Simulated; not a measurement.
Superlattices of relaxed bulk Na3BrO (Pm-3m, 19.55 Å³/atom, gap on the mesh 1.88 eV) and Na3ClO in the same structure; m/n counts planes of the exchanged element, first for Na3BrO. Cell and atoms are relaxed, and the formation energy counts from both relaxed end members. The symmetry kept rules out tilted octahedra and polar shifts, which can change energies and order.

These are results of DFT PBE, scalar-relativistic, plane waves, PAW, not measurements.

Cutoff 420 eV, Gaussian smearing of 0.02 eV, energies at zero smearing, symmetry of each start kept, no spin polarisation.

| start | atoms | k mesh | formation energy (meV/atom) | volume (Å³/atom) | gap on the mesh (eV) |
| --- | --- | --- | --- | --- | --- |
| 2/2 along [001] | 20 | 6×6×2 | 0.4 | 19.11 | 1.94 |
| 1/3 along [001] | 20 | 6×6×2 | 0.3 | 18.88 | 2.00 |

Cost: 2 runs of about 3.2 core-minutes in all, on AMD EPYC 9R45 (Zen 5) (shared hosts).